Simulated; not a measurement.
# Co: what SCF settings change, part 2 of 2

Wanted: the cost and the effect of other mixers, smearings and limits on one cell of Co. We look at Co: its deposited structure (space group P6_3/mmc), with 2 atoms per cell. Source: COD entry 9010967; the sample's temperature and pressure aren't taken into account.

DFT r2SCAN+U, PAW, plane waves, scalar-relativistic; U − J = 1.3 eV on Co d. The steps go on from the part before.

### Step 6. MSR1 mixing, preconditioner Resta

Input file input.yaml:

```yaml
crystal:
  lattice:
    - [2.50739909, 0.0, 0.0]
    - [-1.25369955, 2.17147131, 0.0]
    - [0.0, 0.0, 4.0699]
  atoms:
    - { symbol: Co, position: [0.33333333, 0.66666667, 0.25], spin: 3.0 }
    - { symbol: Co, position: [0.66666667, 0.33333333, 0.75], spin: 3.0 }
magnetization:
  spin_polarized: true
hamiltonian:
  xc: r2scan
  pseudopotentials: { kind: paw }
  hubbard: { sites: [{ species: Co, l: d, u_eff: 1.3 }] }
basis:
  ecutwfc: 500
kpoints:
  mp_grid: { grid: [14, 14, 8] }
scf:
  occupations: { method: fermi_dirac, width: 0.1 }
  lower_state_search: "off"
  algorithm: density_mixing
  max_iter: 100
  mixing: { algorithm: msr1, preconditioner: resta }
output:
  forces: true
  stress: true
```

Launch:

```bash
dft run input.yaml --threads 2 --pin off --max-ram 5120MiB --backend cpu --events-out ev --progress --plain --runs-dir out
```

What it wrote, cut to the lines that bear on the results:

```text
[... 22 lines as in an earlier run ...]
Starting moments: Σ|m| = 6 μB on 2 of 2 sites
[... 3 lines as in an earlier run ...]
SCF iter   1: F=-10260.962637 eV  HF=-10260.484645 eV  |F-HF|=4.78e-1  |Δ(HF+E_count)|=         —  Δρ=8.21e-2 (↑8.21e-2 ↓4.72e-2)  dr2=3.21e-1  dr2_τ=3.35e-2  dr2_m=7.88e-1  M=4.231 μB ∫|m|=4.555 μB  β_m=0.30  ethr=9.46e-4  ⟨swp⟩=1.0  Hψ=31159  notcnv=0
[...]
[... 1 line as in an earlier run ...]
[...]
SCF iter  11: F=-10261.317125 eV  HF=-10261.317125 eV  |F-HF|=3.72e-9  |Δ(HF+E_count)|=   1.54e-7  Δρ=1.32e-5 (↑7.06e-6 ↓1.32e-5)  dr2=1.20e-8  dr2_τ=9.52e-10  dr2_m=1.93e-8  M=3.608 μB ∫|m|=4.318 μB  ethr=2.94e-10  ⟨swp⟩=4.1  Hψ=17505  notcnv=0
[... 1 line as in an earlier run ...]
[...]
SCF converged after 11 iterations
Magnetization: 3.6076 μB (18.8038 up, 15.1962 down)
Absolute magnetization: 4.3221 μB (∫|ρ↑−ρ↓|, with the PAW one-centre terms)
Spin contamination: 0.1705 ħ² per cell (⟨S²⟩ above its minimum at these occupations)
Per-site moments (μB) at R_I (Å): [(1.957763952047244, 1.030152570483362), (1.9577639520472436, 1.030152570483362)]
Free energy (F): -10261.317125 eV
[...]
E sigma→0 (E₀):  -10261.290713 eV
Entropy (-TS):   -0.052824 eV (-26.412 meV/atom)
Fermi energy:    18.315540 eV
[... 28 lines left out: energy terms, forces, stress ...]
Occupation matrices written to <dir>
```

It took 5.7 s on 2 threads of Intel Xeon 6975P-C (Granite Rapids), shared host; peak memory 0.53 GiB.

11 iterations against 15; the same free energy.

The log resolves the Resta preconditioner to none for this spectrum, so the residual was mixed unfiltered.

### Step 7. Fermi–Dirac width 0.001 eV, no switch to direct minimisation

Edit input.yaml of step 6 so:

```diff
@@ -19,3 +19,3 @@
 scf:
-  occupations: { method: fermi_dirac, width: 0.1 }
+  occupations: { method: fermi_dirac, width: 0.001 }
   lower_state_search: "off"
@@ -23,3 +23,3 @@
   max_iter: 100
-  mixing: { algorithm: msr1, preconditioner: resta }
+  mixing: {}
 output:
```

Launch:

```bash
dft run input.yaml --threads 2 --pin off --max-ram 5120MiB --backend cpu --events-out ev --progress --plain --runs-dir out
```

What it wrote, cut to the lines that bear on the results:

```text
[... 22 lines as in an earlier run ...]
Starting moments: Σ|m| = 6 μB on 2 of 2 sites
[... 2 lines as in an earlier run ...]
[...]
SCF iter   1: F=-10260.921461 eV  HF=-10260.454742 eV  |F-HF|=4.67e-1  |Δ(HF+E_count)|=         —  Δρ=8.14e-2 (↑8.14e-2 ↓4.63e-2)  dr2=3.29e-1  dr2_τ=3.31e-2  dr2_m=7.67e-1  M=4.243 μB ∫|m|=4.566 μB  β_m=1.02  ethr=9.72e-4  ⟨swp⟩=1.0  Hψ=31919  notcnv=0
[...]
[... 1 line as in an earlier run ...]
[...]
SCF iter  16: F=-10261.291909 eV  HF=-10261.291909 eV  |F-HF|=4.71e-9  |Δ(HF+E_count)|=   1.01e-7  Δρ=1.28e-6 (↑1.02e-6 ↓1.28e-6)  dr2=3.95e-10  dr2_τ=2.51e-11  dr2_m=1.05e-11  M=3.589 μB ∫|m|=4.323 μB  ethr=4.43e-12  ⟨swp⟩=4.0  Hψ=16450  notcnv=0
[... 1 line as in an earlier run ...]
[...]
[... 1 line as in an earlier run ...]
SCF converged after 16 iterations
Magnetization: 3.5893 μB (18.7946 up, 15.2054 down)
Absolute magnetization: 4.3272 μB (∫|ρ↑−ρ↓|, with the PAW one-centre terms)
Spin contamination: 0.1752 ħ² per cell (⟨S²⟩ above its minimum at these occupations)
Per-site moments (μB) at R_I (Å): [(1.9530357323622978, 1.030152570483362), (1.9530357323622969, 1.030152570483362)]
Free energy (F): -10261.291909 eV
[...]
E sigma→0 (E₀):  -10261.291905 eV
Entropy (-TS):   -0.000008 eV (-0.004 meV/atom)
Fermi energy:    18.302607 eV
[...]
--- Forces (eV/Å), atoms counted from 1 ---
  atom   1  Co     0.00000000     0.00000000     0.00000000
  atom   2  Co    -0.00000000    -0.00000000    -0.00000000
[...]
--- Stress (GPa, compression-positive) ---
       -9.344344       0.000000       0.000000
        0.000000      -9.344344      -0.000000
        0.000000      -0.000000      -5.809838
  P = ⅓ Tr σ = -8.1662 GPa (-81.662 kbar)
Occupation matrices written to <dir>
```

Run time: 7.8 s. Hardware: 2 threads of Intel Xeon 6975P-C (Granite Rapids), shared host; peak memory 0.53 GiB.

16 iterations against 15; free energy shifted by +12.6 meV/atom, zero-width estimate shifted by -0.6 meV/atom, pressure -8.2 GPa against -7.7.

### Step 8. Broyden, β 0.1, history 4, no preconditioner

Edit input.yaml of step 7 so:

```diff
@@ -19,3 +19,3 @@
 scf:
-  occupations: { method: fermi_dirac, width: 0.001 }
+  occupations: { method: fermi_dirac, width: 0.1 }
   lower_state_search: "off"
@@ -23,3 +23,3 @@
   max_iter: 100
-  mixing: {}
+  mixing: { algorithm: broyden, ndim: 4, beta: 0.1, preconditioner: none }
 output:
```

Launch:

```bash
dft run input.yaml --threads 2 --pin off --max-ram 5120MiB --backend cpu --events-out ev --progress --plain --runs-dir out
```

What it wrote, cut to the lines that bear on the results:

```text
[... 22 lines as in an earlier run ...]
Starting moments: Σ|m| = 6 μB on 2 of 2 sites
[... 3 lines as in an earlier run ...]
SCF iter   1: F=-10260.962637 eV  HF=-10260.484645 eV  |F-HF|=4.78e-1  |Δ(HF+E_count)|=         —  Δρ=8.21e-2 (↑8.21e-2 ↓4.72e-2)  dr2=3.21e-1  dr2_τ=3.35e-2  dr2_m=7.88e-1  M=4.231 μB ∫|m|=4.555 μB  β_m=0.34  ethr=9.46e-4  ⟨swp⟩=1.0  Hψ=31159  notcnv=0
[...]
[... 1 line as in an earlier run ...]
[...]
SCF iter  31: F=-10261.317125 eV  HF=-10261.317125 eV  |F-HF|=1.38e-9  |Δ(HF+E_count)|=   5.52e-7  Δρ=2.72e-6 (↑2.72e-6 ↓2.13e-6)  dr2=9.04e-10  dr2_τ=1.43e-10  dr2_m=5.20e-10  M=3.608 μB ∫|m|=4.318 μB  ethr=2.19e-11  ⟨swp⟩=4.2  Hψ=18803  notcnv=0
[... 1 line as in an earlier run ...]
[...]
[... 1 line as in an earlier run ...]
SCF converged after 31 iterations
Magnetization: 3.6075 μB (18.8038 up, 15.1962 down)
Absolute magnetization: 4.3220 μB (∫|ρ↑−ρ↓|, with the PAW one-centre terms)
Spin contamination: 0.1705 ħ² per cell (⟨S²⟩ above its minimum at these occupations)
Per-site moments (μB) at R_I (Å): [(1.9577438661326583, 1.030152570483362), (1.9577438661326574, 1.030152570483362)]
Free energy (F): -10261.317125 eV
[...]
E sigma→0 (E₀):  -10261.290714 eV
Entropy (-TS):   -0.052821 eV (-26.411 meV/atom)
Fermi energy:    18.315497 eV
[... 28 lines left out: energy terms, forces, stress ...]
Occupation matrices written to <dir>
```

Wall time 12 s (2 threads of Intel Xeon 6975P-C (Granite Rapids), shared host); peak memory 0.53 GiB.

31 iterations against 15; the same free energy.

### Step 9. Anderson, β 0.5, backtracking line search

Edit input.yaml of step 8 so:

```diff
@@ -23,3 +23,3 @@
   max_iter: 100
-  mixing: { algorithm: broyden, ndim: 4, beta: 0.1, preconditioner: none }
+  mixing: { algorithm: anderson, beta: 0.5, globalisation: backtrack }
 output:
```

Launch:

```bash
dft run input.yaml --threads 2 --pin off --max-ram 5120MiB --backend cpu --events-out ev --progress --plain --runs-dir out
```

What it wrote, cut to the lines that bear on the results:

```text
[... 22 lines as in an earlier run ...]
Starting moments: Σ|m| = 6 μB on 2 of 2 sites
[... 2 lines as in an earlier run ...]
[...]
SCF iter   1: F=-10260.962638 eV  HF=-10260.484646 eV  |F-HF|=4.78e-1  |Δ(HF+E_count)|=         —  Δρ=8.21e-2 (↑8.21e-2 ↓4.72e-2)  dr2=3.21e-1  dr2_τ=3.35e-2  dr2_m=7.88e-1  M=4.231 μB ∫|m|=4.555 μB  β_m=1.70  ethr=2.84e-4  ⟨swp⟩=1.0  Hψ=31919  notcnv=0
[...]
[... 1 line as in an earlier run ...]
[...]
SCF iter  16: F=-10261.317125 eV  HF=-10261.317125 eV  |F-HF|=7.31e-9  |Δ(HF+E_count)|=   6.20e-8  Δρ=2.50e-6 (↑2.50e-6 ↓2.06e-6)  dr2=3.82e-10  dr2_τ=1.08e-10  dr2_m=5.93e-10  M=3.608 μB ∫|m|=4.318 μB  ethr=3.35e-12  ⟨swp⟩=3.7  Hψ=15790  notcnv=0
[... 1 line as in an earlier run ...]
[...]
[... 1 line as in an earlier run ...]
SCF converged after 16 iterations
Magnetization: 3.6075 μB (18.8038 up, 15.1962 down)
Absolute magnetization: 4.3220 μB (∫|ρ↑−ρ↓|, with the PAW one-centre terms)
Spin contamination: 0.1705 ħ² per cell (⟨S²⟩ above its minimum at these occupations)
Per-site moments (μB) at R_I (Å): [(1.957744804924672, 1.030152570483362), (1.9577448049246713, 1.030152570483362)]
Free energy (F): -10261.317125 eV
[...]
E sigma→0 (E₀):  -10261.290713 eV
Entropy (-TS):   -0.052823 eV (-26.411 meV/atom)
Fermi energy:    18.315554 eV
[... 28 lines left out: energy terms, forces, stress ...]
Occupation matrices written to <dir>
```

Run time: 7.5 s. Hardware: 2 threads of Intel Xeon 6975P-C (Granite Rapids), shared host; peak memory 0.53 GiB.

It takes 16 iterations (default 15). Against the default run: the same free energy.

### Step 10. Methfessel–Paxton smearing, width 0.15 eV

Edit input.yaml of step 9 so:

```diff
@@ -19,7 +19,5 @@
 scf:
-  occupations: { method: fermi_dirac, width: 0.1 }
+  occupations: { method: methfessel_paxton, width: 0.15 }
   lower_state_search: "off"
-  algorithm: density_mixing
   max_iter: 100
-  mixing: { algorithm: anderson, beta: 0.5, globalisation: backtrack }
 output:
```

Launch:

```bash
dft run input.yaml --threads 2 --pin off --max-ram 5120MiB --backend cpu --events-out ev --progress --plain --runs-dir out
```

What it wrote, cut to the lines that bear on the results:

```text
[... 22 lines as in an earlier run ...]
Starting moments: Σ|m| = 6 μB on 2 of 2 sites
[... 2 lines as in an earlier run ...]
[...]
SCF iter   1: F=—  HF=-10260.454598 eV  |F-HF|=—  |Δ(HF+E_count)|=         —  Δρ=8.19e-2 (↑8.19e-2 ↓4.69e-2)  dr2=3.24e-1  dr2_τ=3.34e-2  dr2_m=7.82e-1  M=4.231 μB ∫|m|=4.559 μB  β_m=1.02  ethr=9.57e-4  ⟨swp⟩=1.0  Hψ=28996  notcnv=0
[...]
[... 1 line as in an earlier run ...]
[...]
SCF iter  15: F=-10261.291918 eV  HF=-10261.291918 eV  |F-HF|=1.52e-8  |Δ(HF+E_count)|=   1.09e-6  S|Δr|=    0.00e0  Δρ=4.48e-6 (↑2.90e-6 ↓4.48e-6)  dr2=1.50e-9  dr2_τ=2.80e-10  dr2_m=8.20e-10  M=3.590 μB ∫|m|=4.318 μB  ethr=9.91e-11  ⟨swp⟩=4.4  Hψ=19216  notcnv=0
[... 1 line as in an earlier run ...]
[...]
this state was not tested for a lower state beside it, because cold or Methfessel-Paxton smearing, or corrected tetrahedra, fill the levels in a way that the test cannot read (fill_not_monotonic; see scf.lower_state_search)
SCF converged after 15 iterations
Magnetization: 3.5903 μB (18.7952 up, 15.2048 down)
Absolute magnetization: 4.3223 μB (∫|ρ↑−ρ↓|, with the PAW one-centre terms)
Spin contamination: 0.1734 ħ² per cell (⟨S²⟩ above its minimum at these occupations)
Per-site moments (μB) at R_I (Å): [(1.9523949234335962, 1.030152570483362), (1.9523949234335958, 1.030152570483362)]
Free energy (F): -10261.291918 eV
[...]
E sigma→0 (E₀):  -10261.291903 eV
Entropy (-TS):   -0.000058 eV (-0.029 meV/atom)
Fermi energy:    18.308808 eV
[...]
--- Forces (eV/Å), atoms counted from 1 ---
  atom   1  Co     0.00000000     0.00000000     0.00000000
  atom   2  Co    -0.00000000    -0.00000000    -0.00000000
[...]
--- Stress (GPa, compression-positive) ---
       -9.576590       0.000000       0.000000
        0.000000      -9.576590      -0.000000
        0.000000      -0.000000      -5.219975
  P = ⅓ Tr σ = -8.1244 GPa (-81.244 kbar)
Occupation matrices written to <dir>
```

Run time: 6.3 s. Hardware: 2 threads of Intel Xeon 6975P-C (Granite Rapids), shared host; peak memory 0.53 GiB.

The count stays at 15. Against the default run: free energy shifted by +12.6 meV/atom, zero-width estimate shifted by -0.6 meV/atom, pressure -8.1 GPa against -7.7.

### Step 11. The runs side by side

```tsv
step	settings	iterations	time	against the default run
2	default SCF settings	15	8.2 s	reference
3	k-point mesh 7x7x4	15	2.3 s	free energy shifted by -6.0 meV/atom, pressure -6.8 GPa against -7.7
4	MSR1 mixing, preconditioner none	11	5.3 s	the same free energy
5	MSR1 mixing, preconditioner Kerker	11	5.9 s	the same free energy
6	MSR1 mixing, preconditioner Resta	11	5.7 s	the same free energy
7	Fermi–Dirac width 0.001 eV, no switch to direct minimisation	16	7.8 s	free energy shifted by +12.6 meV/atom, zero-width estimate shifted by -0.6 meV/atom, pressure -8.2 GPa against -7.7
8	Broyden, β 0.1, history 4, no preconditioner	31	12 s	the same free energy
9	Anderson, β 0.5, backtracking line search	16	7.5 s	the same free energy
10	Methfessel–Paxton smearing, width 0.15 eV	15	6.3 s	free energy shifted by +12.6 meV/atom, zero-width estimate shifted by -0.6 meV/atom, pressure -8.1 GPa against -7.7
```

Decimal logarithm of the largest residual (eV) by iteration, counted through all cycles of a run (8 of the 9 runs):

```tsv
iteration	step 2	step 3	step 4	step 5	step 6	step 7	step 8	step 9
1	-0.1	-0.1	-0.1	-0.1	-0.1	-0.1	-0.1	-0.1
2	-1.6	-1.5	-0.3	-0.3	-0.3	-1.5	-0.4	-0.7
3	-2.0	-2.3	-0.8	-0.7	-0.8	-1.7	-1.6	-1.6
4	-2.8	-2.9	-1.8	-2.0	-1.8	-2.1	-2.2	-2.5
5	-2.7	-2.8	-2.9	-3.4	-2.9	-2.2	-2.4	-2.4
6	-2.9	-3.0	-4.4	-4.0	-4.4	-2.9	-2.5	-3.2
9	-4.6	-4.3	-5.0	-5.8	-5.0	-4.6	-2.8	-3.9
12	-6.4	-7.2	-	-	-	-6.3	-4.9	-5.9
15	-9.1	-9.2	-	-	-	-8.5	-4.9	-8.0
17	-	-	-	-	-	-	-5.4	-
20	-	-	-	-	-	-	-6.1	-
23	-	-	-	-	-	-	-7.2	-
26	-	-	-	-	-	-	-7.3	-
28	-	-	-	-	-	-	-7.7	-
31	-	-	-	-	-	-	-9.0	-
```

### Step 12. Outcome

The summary covers parts 1 to 2.

| quantity | value |
| --- | --- |
| default run | 15 iterations, ferromagnetic, site moments Co1 1.96, Co2 1.96 μB, total 3.61 μB per cell, no gap on the k-mesh |
| fewest iterations to that state among the runs shown | 11 (MSR1 mixing, preconditioner none) |
| most iterations to it | 31 (Broyden, β 0.1, history 4, no preconditioner) |
| runs that end in another state, among changes of path alone | 0 |
| largest shift of the free energy by occupations, cutoff, mesh or field | +12.6 meV/atom (Fermi–Dirac width 0.001 eV, no switch to direct minimisation) |

In words: 6 runs solve the same problem and reach the default's state, in 11 to 31 iterations: there the settings change the path, not the answer. Occupations, cutoff, mesh and fields change the problem that is solved, not just the path; the largest shift here is that of “Fermi–Dirac width 0.001 eV, no switch to direct minimisation”. Other settings tried on this cell gave no result: negative β (input refused); iteration limit 10 (not converged after 10 iterations, still settling). Counts include iterations that the program adds to test a close, so a difference of one or two ranks nothing. The starting density is a sum of atomic densities.
